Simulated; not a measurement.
Input and command of a calculation (plane waves; scalar-relativistic PAW potentials unless the input names others):

```yaml
crystal:
  lattice:
    - [3.0238818416, -3.0238818416, 0.0]
    - [3.0238818416, 3.0238818416, 0.0]
    - [0.0, 0.0, 8.5446663102]
  atoms:
    - { symbol: Mg, position: [0.0, 0.5, 0.7317007454] }
    - { symbol: Mg, position: [0.5, 0.0, 0.7317007454] }
    - { symbol: Mg, position: [0.0, 0.0, 0.5] }
    - { symbol: Mg, position: [0.0, 0.5, 0.2682992546] }
    - { symbol: Mg, position: [0.5, 0.0, 0.2682992546] }
    - { symbol: Zn, position: [0.5, 0.5, 0.0] }
    - { symbol: Zn, position: [0.0, 0.0, 0.0] }
    - { symbol: O, position: [0.5, 0.5, 0.2342345135] }
    - { symbol: O, position: [0.0, 0.0, 0.2521087999] }
    - { symbol: O, position: [0.0, 0.5, 0.0] }
    - { symbol: O, position: [0.5, 0.0, 0.0] }
    - { symbol: O, position: [0.5, 0.5, 0.7657654865] }
    - { symbol: O, position: [0.0, 0.0, 0.7478912001] }
    - { symbol: O, position: [0.0, 0.5, 0.5] }
    - { symbol: O, position: [0.5, 0.0, 0.5] }
total_charge: -2
basis:
  ecutwfc: 420
kpoints:
  mp_grid: { grid: [6, 6, 4] }
hamiltonian:
  xc: pbe
scf:
  occupations: { method: gaussian, width: 0.05 }
  initial_density: { chi_scale: 0.3 }
output:
  forces: true
  eigenvalues: true
  stress: true
accuracy: medium
```

```bash
dft run input.yaml --threads 4 --pin off --max-ram 9216MiB --backend cpu --events-out ev --progress --plain --runs-dir out
```

Abridged log:
```
Basis set: ecut = 420 eV, 3053 PW (Γ), exchange–correlation on 60×60×120 points (8 copies of the dense FFT grid, shifted against one another)
Bands: 77, of which v1, the nominal top of the filled ones, is band 62 counted from 1 (61 counted from 0)
Symmetry: 16 space group operations
k-points: 30 of 144
SCF iter   1: F=—  HF=-20855.636071 eV  |F-HF|=—  |Δ(HF+E_count)|=         —  Δρ=3.90e-1  dr2=2.17e2  ethr=3.10e-3  ⟨swp⟩=7.6  Hψ=10055  notcnv=0  defer=46
SCF iter   2: F=—  HF=-20805.293728 eV  |F-HF|=—  |Δ(HF+E_count)|=    5.03e1  Δρ=1.57e-1  dr2=4.21e1  ethr=3.10e-3  ⟨swp⟩=4.0  Hψ=6115  notcnv=0  defer=252
SCF iter   3: F=—  HF=-20793.149632 eV  |F-HF|=—  |Δ(HF+E_count)|=    1.21e1  Δρ=4.60e-2  dr2=3.70e0  ethr=3.10e-3  ⟨swp⟩=3.5  Hψ=4808  notcnv=0  defer=265
SCF iter   4: F=—  HF=-20791.851112 eV  |F-HF|=—  |Δ(HF+E_count)|=    1.30e0  Δρ=2.59e-2  dr2=7.84e-1  ethr=2.98e-3  ⟨swp⟩=2.5  Hψ=3573  notcnv=0  defer=271
SCF iter   5: F=—  HF=-20791.558545 eV  |F-HF|=—  |Δ(HF+E_count)|=   2.93e-1  Δρ=5.18e-3  dr2=6.67e-2  ethr=6.32e-4  ⟨swp⟩=2.2  Hψ=3865  notcnv=0  defer=282
SCF iter   6: F=—  HF=-20791.541303 eV  |F-HF|=—  |Δ(HF+E_count)|=   1.72e-2  Δρ=2.37e-3  dr2=1.24e-2  ethr=5.38e-5  ⟨swp⟩=2.7  Hψ=3341  notcnv=0  defer=132
automatic band count: iteration 6 solves 72 bands in place of 77: the levels show a gap, and the empty bands left out lie too high to hold charge; the band table lists the bands solved (type scf.n_extra_bands for more)
SCF iter   7: F=—  HF=-20791.539042 eV  |F-HF|=—  |Δ(HF+E_count)|=   2.26e-3  Δρ=1.31e-3  dr2=2.71e-3  ethr=9.98e-6  ⟨swp⟩=2.0  Hψ=3578  notcnv=0  defer=132
SCF iter   8: F=—  HF=-20791.538385 eV  |F-HF|=—  |Δ(HF+E_count)|=   6.57e-4  Δρ=8.15e-4  dr2=8.49e-4  ethr=2.18e-6  ⟨swp⟩=2.0  Hψ=3044  notcnv=0  defer=132
SCF iter   9: F=—  HF=-20791.538082 eV  |F-HF|=—  |Δ(HF+E_count)|=   3.03e-4  Δρ=2.01e-4  dr2=6.74e-5  ethr=6.84e-7  ⟨swp⟩=2.0  Hψ=3040  notcnv=0  defer=132
SCF iter  10: F=—  HF=-20791.536922 eV  |F-HF|=—  |Δ(HF+E_count)|=   1.16e-3  Δρ=6.26e-5  dr2=6.52e-6  ethr=5.44e-8  ⟨swp⟩=2.0  Hψ=3767  notcnv=0  defer=132
SCF iter  11: F=—  HF=-20791.536929 eV  |F-HF|=—  |Δ(HF+E_count)|=   6.67e-6  Δρ=2.64e-5  dr2=8.14e-7  ethr=5.26e-9  ⟨swp⟩=2.0  Hψ=3153  notcnv=0  defer=132
SCF iter  12: F=-20791.536929 eV  HF=-20791.536929 eV  |F-HF|=2.85e-9  |Δ(HF+E_count)|=   5.20e-7  Δρ=9.88e-6  dr2=8.27e-8  ethr=8.06e-11  ⟨swp⟩=12.2  Hψ=11808  notcnv=0
SCF 1 converged in 12 iterations: F = -20791.536929 eV  dr2 = 8.27e-8
SCF converged after 12 iterations
Free energy (F): -20791.536929 eV
Harris-Foulkes:  -20791.536929 eV  (|F-HF|=2.85e-9)
Internal energy: -20791.536929 eV  (E = F + TS)
E sigma→0 (E₀):  -20791.536929 eV
Fermi energy:    9.420580 eV
--- Forces (eV/Å), atoms counted from 1 ---
  atom   1  Mg     0.00000000     0.00000000     0.01528833
  atom   2  Mg     0.00000000     0.00000000     0.01528833
  atom   3  Mg     0.00000000     0.00000000     0.00000000
  atom   4  Mg     0.00000000     0.00000000    -0.01528833
  atom   5  Mg     0.00000000     0.00000000    -0.01528833
  atom   6  Zn     0.00000000     0.00000000     0.00000000
  atom   7  Zn     0.00000000     0.00000000     0.00000000
  atom   8  O      0.00000000     0.00000000     0.01259958
  atom   9  O      0.00000000     0.00000000     0.00959155
  atom  10  O      0.00000000     0.00000000     0.00000000
  atom  11  O      0.00000000     0.00000000     0.00000000
  atom  12  O      0.00000000     0.00000000    -0.01259958
  atom  13  O      0.00000000     0.00000000    -0.00959155
  atom  14  O      0.00000000     0.00000000     0.00000000
  atom  15  O      0.00000000     0.00000000     0.00000000
--- Stress (GPa, compression-positive) ---
       -8.711613       0.000000       0.000000
        0.000000      -8.711613       0.000000
        0.000000       0.000000      -7.577095
  P = ⅓ Tr σ = -8.3334 GPa (-83.334 kbar)
```

Apart from outputs, empty bands and the relaxation, which only the reference makes, the input differs from a reference run on usual settings in accuracy: not typed → "medium"; scf.initial_density.chi_scale: not typed → 0.3. The reference, at the same geometry, ended its own course with pressure -8.33 GPa (with the neutralising background of the charged cell), largest force 0.015 eV/Å, gap on the mesh 1.47 eV. This run converged in 12 SCF iterations with an energy at zero smearing within 0.01 meV/atom of the reference's, pressure -8.33 GPa (with the neutralising background of the charged cell), largest force 0.015 eV/Å, gap on the mesh 1.47 eV.

It took 7.2 s on 4 threads of Arm Neoverse V2 (shared host), peak memory 0.69 GiB.